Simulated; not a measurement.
# TiRh: relaxation by PAW and LAPW, part 2 of 2

Where does TiRh settle (cell and atoms relaxed from the given volume), by PAW and LAPW? Both runs start alike, so that frozen cores can be judged against all electrons.

DFT PBE; a database cell (COD). Earlier steps stand in the parts before.

## 3. All-electron LAPW

input.yaml

```yaml
crystal:
  lattice:
    - [2.988, 0.0, 0.0]
    - [0.0, 2.988, 0.0]
    - [0.0, 0.0, 3.35]
  atoms:
    - { symbol: Ti, position: [0.5, 0.5, 0.5] }
    - { symbol: Rh, position: [0.0, 0.0, 0.0] }
kpoints:
  mp_grid: { grid: [11, 11, 10] }
scf:
  occupations: { method: fermi_dirac, width: 0.05 }
hamiltonian:
  xc: pbe
  pseudopotentials: { kind: all_electron, lapw: { basis_error: 0.001 } }
output:
  forces: true
  stress: true
relax:
  f_tol: 0.005
  max_steps: 80
  cell: {}
```

Run with:

```bash
$ dft run input.yaml --threads 1 --pin off --max-ram 2048MiB --backend cpu --events-out ev --progress --plain --runs-dir out
```

Log:

```text
The last accepted step is kept in <dir> (removed where the run ends without a failure and the disk answers)
LAPW: plane waves up to 8.578 Å⁻¹, error target 1.0e-3 eV per atom; small_component_spin mean_spin; Ti in spheres of 1.278 Å, 12 of its electrons in bands, Dirac shells []; Rh in spheres of 1.337 Å, 27 of its electrons in bands, Dirac shells []
Engine: dft
Pseudopotentials: kind: all_electron
Pseudopotential: Ti, LAPW, valence charge 12, Koelling and Harmon's equation, gaussian nucleus
Pseudopotential: Rh, LAPW, valence charge 27, Koelling and Harmon's equation, gaussian nucleus
Functional definition: PBE
  parameter kappa = 0.804
  parameter beta = 0.06672455060314922
  exchange = pbe_x(kappa = kappa, mu = beta*pi^2/3)
  correlation = pbe_c(beta = beta)
Crystal: 2 atoms, lattice volume = 29.909 Å³
Basis set: ecut = 280.3325453339042 eV, 305 PW (Γ), exchange–correlation at level 2
Bands: 24, of which v1, the nominal top of the filled ones, is band 20 counted from 1 (19 counted from 0)
Symmetry: 16 space group operations
Space group: P4/mmm (ITA 123), of the structure as read, at distance tolerance 3.1e-5 Å
k-points: 126 of 1210
Non-local potential: Ti, projectors of the file, none
Non-local potential: Rh, projectors of the file, none
Initial density: superposition of atomic densities (chi_scale 0.1, normalization cell, long waves kept (reshape's long-wave potential 0.00 eV rms))
Initial wavefunctions: plane waves of lowest kinetic energy (no species holds an atomic orbital)
Functional: x = pbe(κ = 0.804, μ = 0.2195149727645171), c = pbe(β = 0.06672455060314922)
iter 1 solved again at ethr=2.72e-3 eV; its pass at ethr=1.00e-1 eV (dr2=1.06e0 eV) is discarded
SCF iter   1: F=—  HF=-153423.116746 eV  |F-HF|=—  |Δ(HF+E_count)|=         —  Δρ=5.62e-2  dr2=1.06e0  ethr=2.72e-3  ⟨swp⟩=2.0  Hψ=19536  notcnv=0
preconditioner: auto → Kerker (q_TF=auto, 2.852 Å⁻¹)  [metal: Δε(μ)=0.033 eV  Ē_g=4.748 eV  σ=0.050 eV  W_gap=0.16  n_scr=14 (ndim 8)  ℏωp=24.5 eV  f_vac=0.000  D(μ)=1.90/eV (n_scr^D=18)]
SCF iter   2: F=—  HF=-153423.920841 eV  |F-HF|=—  |Δ(HF+E_count)|=   8.04e-1  Δρ=8.80e-2  dr2=4.40e0  ethr=2.72e-3  ⟨swp⟩=2.4  Hψ=9045  notcnv=0  recentre
SCF iter   3: F=—  HF=-153422.209146 eV  |F-HF|=—  |Δ(HF+E_count)|=    1.71e0  Δρ=2.13e-2  dr2=1.11e-1  ethr=2.72e-3  ⟨swp⟩=2.1  Hψ=8956  notcnv=0
SCF iter   4: F=—  HF=-153422.118843 eV  |F-HF|=—  |Δ(HF+E_count)|=   9.03e-2  Δρ=8.08e-3  dr2=2.08e-2  ethr=2.84e-4  ⟨swp⟩=2.0  Hψ=9577  notcnv=0
SCF iter   5: F=—  HF=-153422.118253 eV  |F-HF|=—  |Δ(HF+E_count)|=         —  Δρ=2.97e-3  dr2=2.67e-3  ethr=5.33e-5  ⟨swp⟩=2.0  Hψ=9113  notcnv=0
the basis was enlarged: its passes take 246.8 KiB over the memory plan, 1 of 1 planned eigensolver slots
SCF iter   6: F=—  HF=-153422.118251 eV  |F-HF|=—  |Δ(HF+E_count)|=   1.28e-6  Δρ=1.07e-3  dr2=5.69e-4  ethr=6.86e-6  ⟨swp⟩=2.0  Hψ=9113  notcnv=0
iter 7 solved again at ethr=2.73e-8 eV; its pass at ethr=1.46e-6 eV (dr2=1.06e-5 eV) is discarded
SCF iter   7: F=—  HF=-153422.118135 eV  |F-HF|=—  |Δ(HF+E_count)|=   1.16e-4  Δρ=2.19e-4  dr2=1.06e-5  ethr=2.73e-8  ⟨swp⟩=2.0  Hψ=15328  notcnv=0
SCF iter   8: F=—  HF=-153422.118132 eV  |F-HF|=—  |Δ(HF+E_count)|=   3.16e-6  Δρ=1.14e-4  dr2=4.76e-6  ethr=2.72e-8  ⟨swp⟩=2.0  Hψ=9113  notcnv=0
SCF iter   9: F=—  HF=-153422.118131 eV  |F-HF|=—  |Δ(HF+E_count)|=   4.82e-7  Δρ=7.42e-5  dr2=3.10e-6  ethr=1.22e-8  ⟨swp⟩=2.0  Hψ=9113  notcnv=0
SCF iter  10: F=—  HF=-153422.118131 eV  |F-HF|=—  |Δ(HF+E_count)|=   1.80e-7  Δρ=5.72e-5  dr2=1.90e-6  ethr=7.94e-9  ⟨swp⟩=2.0  Hψ=9113  notcnv=0
SCF iter  11: F=—  HF=-153422.118131 eV  |F-HF|=—  |Δ(HF+E_count)|=   4.64e-7  Δρ=1.67e-5  dr2=1.63e-7  ethr=4.87e-9  ⟨swp⟩=2.0  Hψ=9113  notcnv=0
SCF iter  12: F=-153422.118131 eV  HF=-153422.118131 eV  |F-HF|=2.10e-9  |Δ(HF+E_count)|=   3.91e-8  Δρ=1.44e-6  dr2=1.28e-9  ethr=4.18e-10  ⟨swp⟩=2.0  Hψ=9113  notcnv=0
SCF 1 converged in 12 iterations: F = -153422.118131 eV  dr2 = 1.28e-9
relax step   1: F+E_penalty+E_count = -153422.11813064 eV  Δ(F+E_penalty+E_count) = +0.000e0 eV  max|allowed force component| = 3.944e-31 eV/Å  Δτ_max = 0.0000 Å  P = +0.525 GPa  Ω = 29.909 Å³  (12 SCF iters, accepted)
Crystal: 2 atoms, lattice volume = 30.024 Å³
Basis set: ecut = 279.61999796355957 eV, 305 PW (Γ), exchange–correlation at level 2
Initial density: handed on by an earlier stage of this run
Initial wavefunctions: those handed on with the density
iter 1 solved again at ethr=5.72e-7 eV; its pass at ethr=1.00e-1 eV (dr2=2.23e-4 eV) is discarded
SCF iter   1: F=—  HF=-153422.121999 eV  |F-HF|=—  |Δ(HF+E_count)|=         —  Δρ=8.37e-4  dr2=2.26e-4  ethr=5.72e-7  ⟨swp⟩=4.2  Hψ=19487  notcnv=0
preconditioner: auto → Kerker (q_TF=auto, 2.850 Å⁻¹)  [metal: Δε(μ)=0.023 eV  Ē_g=4.599 eV  σ=0.050 eV  W_gap=0.11  n_scr=14 (ndim 8)  ℏωp=24.4 eV  f_vac=0.000  D(μ)=2.27/eV (n_scr^D=28)]
SCF iter   2: F=—  HF=-153422.122205 eV  |F-HF|=—  |Δ(HF+E_count)|=   2.06e-4  Δρ=1.39e-3  dr2=1.13e-3  ethr=5.72e-7  ⟨swp⟩=2.0  Hψ=9109  notcnv=0  recentre
SCF iter   3: F=—  HF=-153422.121955 eV  |F-HF|=—  |Δ(HF+E_count)|=   2.50e-4  Δρ=5.94e-4  dr2=1.11e-4  ethr=5.72e-7  ⟨swp⟩=2.0  Hψ=9105  notcnv=0
SCF iter   4: F=—  HF=-153422.121941 eV  |F-HF|=—  |Δ(HF+E_count)|=   1.36e-5  Δρ=3.38e-4  dr2=4.25e-5  ethr=2.84e-7  ⟨swp⟩=2.0  Hψ=9105  notcnv=0
iter 5 solved again at ethr=8.44e-9 eV; its pass at ethr=1.09e-7 eV (dr2=3.29e-6 eV) is discarded
SCF iter   5: F=—  HF=-153422.121936 eV  |F-HF|=—  |Δ(HF+E_count)|=   5.58e-6  Δρ=8.09e-5  dr2=3.29e-6  ethr=8.44e-9  ⟨swp⟩=2.0  Hψ=15313  notcnv=0
SCF iter   6: F=—  HF=-153422.121935 eV  |F-HF|=—  |Δ(HF+E_count)|=   9.77e-7  Δρ=2.46e-5  dr2=2.23e-7  ethr=8.44e-9  ⟨swp⟩=2.2  Hψ=9126  notcnv=0
SCF iter   7: F=-153422.121935 eV  HF=-153422.121935 eV  |F-HF|=1.69e-9  |Δ(HF+E_count)|=   6.89e-8  Δρ=7.13e-6  dr2=1.09e-8  ethr=5.72e-10  ⟨swp⟩=2.2  Hψ=9129  notcnv=0
SCF 2 converged in 7 iterations: F = -153422.121935 eV  dr2 = 1.09e-8
relax step   2: F+E_penalty+E_count = -153422.12193462 eV  Δ(F+E_penalty+E_count) = -3.804e-3 eV  max|allowed force component| = 7.889e-31 eV/Å  Δτ_max = 0.0000 Å  P = -0.369 GPa  Ω = 30.024 Å³  (7 SCF iters, accepted)
Crystal: 2 atoms, lattice volume = 29.956 Å³
Basis set: ecut = 280.03862255686903 eV, 305 PW (Γ), exchange–correlation at level 2
iter 1 solved again at ethr=8.22e-8 eV; its pass at ethr=1.00e-1 eV (dr2=3.20e-5 eV) is discarded
SCF iter   1: F=—  HF=-153422.122083 eV  |F-HF|=—  |Δ(HF+E_count)|=         —  Δρ=1.89e-4  dr2=2.12e-5  ethr=8.22e-8  ⟨swp⟩=4.4  Hψ=17929  notcnv=0
preconditioner: auto → Kerker (q_TF=auto, 2.851 Å⁻¹)  [metal: Δε(μ)=0.003 eV  Ē_g=4.613 eV  σ=0.050 eV  W_gap=0.01  n_scr=14 (ndim 8)  ℏωp=24.5 eV  f_vac=0.000  D(μ)=2.25/eV (n_scr^D=26)]
SCF iter   2: F=—  HF=-153422.122088 eV  |F-HF|=—  |Δ(HF+E_count)|=   5.65e-6  Δρ=2.24e-4  dr2=2.51e-5  ethr=5.44e-8  ⟨swp⟩=2.0  Hψ=9106  notcnv=0
SCF iter   3: F=—  HF=-153422.122080 eV  |F-HF|=—  |Δ(HF+E_count)|=   8.11e-6  Δρ=1.20e-4  dr2=8.69e-6  ethr=5.44e-8  ⟨swp⟩=2.0  Hψ=9106  notcnv=0
SCF iter   4: F=—  HF=-153422.122079 eV  |F-HF|=—  |Δ(HF+E_count)|=   1.32e-6  Δρ=4.52e-5  dr2=1.17e-6  ethr=2.23e-8  ⟨swp⟩=2.0  Hψ=9106  notcnv=0
iter 5 solved again at ethr=1.91e-10 eV; its pass at ethr=3.00e-9 eV (dr2=7.44e-8 eV) is discarded
SCF iter   5: F=—  HF=-153422.122079 eV  |F-HF|=—  |Δ(HF+E_count)|=   1.91e-7  Δρ=1.40e-5  dr2=7.44e-8  ethr=1.91e-10  ⟨swp⟩=2.0  Hψ=15314  notcnv=0
SCF iter   6: F=-153422.122079 eV  HF=-153422.122079 eV  |F-HF|=2.00e-8  |Δ(HF+E_count)|=   2.31e-8  Δρ=4.05e-6  dr2=4.98e-9  ethr=1.91e-10  ⟨swp⟩=2.3  Hψ=9145  notcnv=0
SCF 3 converged in 6 iterations: F = -153422.122079 eV  dr2 = 4.98e-9
relax step   3: F+E_penalty+E_count = -153422.12207871 eV  Δ(F+E_penalty+E_count) = -1.441e-4 eV  max|allowed force component| = 6.348e-31 eV/Å  Δτ_max = 0.0000 Å  P = +0.074 GPa  Ω = 29.956 Å³  (6 SCF iters, accepted)
Crystal: 2 atoms, lattice volume = 29.969 Å³
Basis set: ecut = 279.95787587632776 eV, 305 PW (Γ), exchange–correlation at level 2
iter 1 solved again at ethr=5.53e-9 eV; its pass at ethr=1.00e-1 eV (dr2=2.16e-6 eV) is discarded
SCF iter   1: F=—  HF=-153422.122081 eV  |F-HF|=—  |Δ(HF+E_count)|=         —  Δρ=5.81e-5  dr2=1.95e-6  ethr=5.53e-9  ⟨swp⟩=3.6  Hψ=15595  notcnv=0
preconditioner: auto → Kerker (q_TF=auto, 2.851 Å⁻¹)  [metal: Δε(μ)=0.015 eV  Ē_g=4.612 eV  σ=0.050 eV  W_gap=0.08  n_scr=14 (ndim 8)  ℏωp=24.5 eV  f_vac=0.000  D(μ)=2.25/eV (n_scr^D=26)]
SCF iter   2: F=—  HF=-153422.122083 eV  |F-HF|=—  |Δ(HF+E_count)|=   2.02e-6  Δρ=1.09e-4  dr2=6.79e-6  ethr=4.99e-9  ⟨swp⟩=2.3  Hψ=9141  notcnv=0
iter 3 solved again at ethr=2.21e-10 eV; its pass at ethr=4.99e-9 eV (dr2=8.61e-8 eV) is discarded
SCF iter   3: F=-153422.122081 eV  HF=-153422.122081 eV  |F-HF|=1.08e-7  |Δ(HF+E_count)|=   2.08e-6  Δρ=1.25e-5  dr2=8.63e-8  ethr=2.21e-10  ⟨swp⟩=2.0  Hψ=15314  notcnv=0
SCF 4 converged in 3 iterations: F = -153422.122081 eV  dr2 = 8.63e-8
relax step   4: F+E_penalty+E_count = -153422.12208127 eV  Δ(F+E_penalty+E_count) = -2.560e-6 eV  max|allowed force component| = 1.065e-29 eV/Å  Δτ_max = 0.0000 Å  P = -0.007 GPa  Ω = 29.969 Å³  (3 SCF iters, accepted)
Basis set: ecut = 279.95787587632776 eV, 313 PW (Γ), exchange–correlation at level 2
iter 1 solved again at ethr=2.25e-10 eV; its pass at ethr=1.00e-1 eV (dr2=8.77e-8 eV) is discarded
SCF iter   1: F=—  HF=-153422.122085 eV  |F-HF|=—  |Δ(HF+E_count)|=         —  Δρ=1.48e-5  dr2=8.77e-8  ethr=2.25e-10  ⟨swp⟩=4.7  Hψ=20538  notcnv=0  reapply=39
preconditioner: auto → Kerker (q_TF=auto, 2.851 Å⁻¹)  [metal: Δε(μ)=0.015 eV  Ē_g=4.611 eV  σ=0.050 eV  W_gap=0.07  n_scr=14 (ndim 8)  ℏωp=24.5 eV  f_vac=0.000  D(μ)=2.25/eV (n_scr^D=26)]
SCF iter   2: F=—  HF=-153422.122086 eV  |F-HF|=—  |Δ(HF+E_count)|=   5.11e-7  Δρ=1.39e-5  dr2=9.85e-8  ethr=2.25e-10  ⟨swp⟩=2.2  Hψ=9125  notcnv=0
SCF iter   3: F=-153422.122086 eV  HF=-153422.122086 eV  |F-HF|=3.06e-8  |Δ(HF+E_count)|=   1.98e-8  Δρ=8.71e-6  dr2=3.72e-8  ethr=2.25e-10  ⟨swp⟩=2.0  Hψ=9106  notcnv=0
SCF 5 converged in 3 iterations: F = -153422.122086 eV  dr2 = 3.72e-8
relax step   5: F+E_penalty+E_count = -153422.12208586 eV  Δ(F+E_penalty+E_count) = -4.594e-6 eV  max|allowed force component| = 1.011e-29 eV/Å  Δτ_max = 0.0000 Å  P = -0.007 GPa  Ω = 29.969 Å³  stress off target by 1.04e-2 GPa  SCF on the basis re-selected at this cell (its energy is not comparable with the rows above)  (3 SCF iters)
basis re-selected at this cell: Δ(F+E_penalty+E_count) = -4.594e-6 eV, ΔP = -0.000 GPa vs the last step (what re-selecting the basis moved, after the strain that the cell walked since its last selection, with what the two solves' SCF thresholds leave and, on support functions, any second-order correction that the steps lacked; it is no measure of the basis error at this ecutwfc). This SCF's stress stands 1.04e-2 GPa from its target on what of the cell is left free (relax.cell.stress_tol is 5.00e-2 GPa) and its largest allowed force component is 1.01e-29 eV/Å (relax.f_tol is 5.00e-3 eV/Å): within both
SCF converged after 3 iterations
Free energy (F): -153422.122086 eV
Harris-Foulkes:  -153422.122086 eV  (|F-HF|=3.06e-8)
Internal energy: -153422.103202 eV  (E = F + TS)
E sigma→0 (E₀):  -153422.112644 eV
Entropy (-TS):   -0.018884 eV (-9.442 meV/atom)
Fermi energy:    19.622916 eV
--- Per-component energies (eV) ---
  E_band       = -2998.535773
  E_kinetic    = 159078.849630
  E_xc         = -4929.099245
  E_electrostatic = -307571.853587  (all electrons and nuclei)
  E_smearing   = -0.018884  (= −TS)
  E_closure    = 0.000000  (closes the sum)
  E_atoms      = -153406.647636  (free atoms, spherical and without spin; not in F)
  Σ components = -153422.122086   (vs F -153422.122086, Δ=0.00e0)
  Basis errors (estimates in eV, not in F): energy 2.2e-4 per atom: plane waves 1.8e-4 (9.7e-5 summed), levels above the bands 2.0e-18, relativity 3.5e-8, radial functions 4.0e-5, core shells 8.5e-7; eigenvalues (radial functions only) 1.0e-6; not estimated: angular momenta, meshes, grids; target (lapw.basis_error) 1.0e-3; muffin-tin radii Ti 1.279 Å, Rh 1.338 Å
--- Forces (eV/Å), atoms counted from 1 ---
  atom   1  Ti     0.00000000     0.00000000     0.00000000
  atom   2  Rh    -0.00000000     0.00000000    -0.00000000
  max |Σ_I F_I| component: 4.04e-30 eV/Å
--- Stress (GPa, compression-positive) ---
       -0.010355      -0.000000       0.000000
       -0.000000      -0.010355      -0.000000
        0.000000      -0.000000      -0.000610
  P = ⅓ Tr σ = -0.0071 GPa (-0.071 kbar)
--- Relaxed structure (4 steps of the walk, 4 accepted, 1 SCFs on fresh bases) ---
  F+E_penalty+E_count = -153422.12208586 eV   max|allowed force component| = 1.011e-29 eV/Å   (the final SCF, on the basis selected at the relaxed cell)
  cell:  # Å, volume = 29.9693 Å³
    - [2.9667084963193457, -1.7959633225229002e-34, 0.0]
    - [-1.7959633225229002e-34, 2.9667084963193457, 0.0]
    - [0.0, 0.0, 3.405081321857208]
  atoms:
    - { symbol: Ti, position: [0.5, 0.5, 0.5000000000000001] }
    - { symbol: Rh, position: [2.2644395861221845e-35, 1.4949392681140205e-36, 0.0] }
```

Wall time 79 s (1 thread of Arm Neoverse V2, shared host).

Step by step:

```csv
step,energy from step 1 (eV/cell),largest force component (eV/Å),pressure (GPa),volume (Å³)
1,0.0000,0.0000,0.53,29.91
2,-0.0038,0.0000,-0.37,30.02
3,-0.0039,0.0000,0.07,29.96
4,-0.0040,0.0000,-0.01,29.97
5,-0.0040,0.0000,-0.01,29.97
```

Step 1 is the start. Step 5 repeats the geometry before on a plane-wave basis chosen anew for that cell, so the energy can jump there without any move; the table keeps such jumps.

| input's cell | before | after | change |
| --- | --- | --- | --- |
| a (Å) | 2.988 | 2.967 | -0.7 % |
| b (Å) | 2.988 | 2.967 | -0.7 % |
| c (Å) | 3.350 | 3.405 | +1.6 % |
| volume (Å³/atom) | 14.95 | 14.98 | +0.2 % |

## 4. Outcome

What follows sums up all 2 parts. Changes of volume or cell count from the first structure of part 1.

| quantity | value |
| --- | --- |
| PAW: cell | a = 2.967 Å, b = 2.967 Å, c = 3.405 Å, α = 90.00°, β = 90.00°, γ = 90.00° |
| PAW: volume | 14.986 Å³/atom |
| PAW: energy gained | 2.0 meV/atom |
| PAW: accepted moves | 3 |
| PAW: space group | P4/mmm → P4/mmm |
| LAPW: cell | a = 2.967 Å, b = 2.967 Å, c = 3.405 Å, α = 90.00°, β = 90.00°, γ = 90.00° |
| LAPW: volume | 14.985 Å³/atom |
| LAPW: energy gained | 2.0 meV/atom |
| LAPW: accepted moves | 3 |
| LAPW: space group | P4/mmm → P4/mmm |

By PAW the volume changes by +0.2 % in 3 moves, and the energy falls by 2.0 meV/atom. PAW's final volume lies less than 0.01 % from LAPW's, and its energy gain differs from LAPW's by less than 0.1 meV/atom. LAPW took about 6 times as long as PAW (79 s against 14 s, on a shared host and with the outputs that each input asks for).
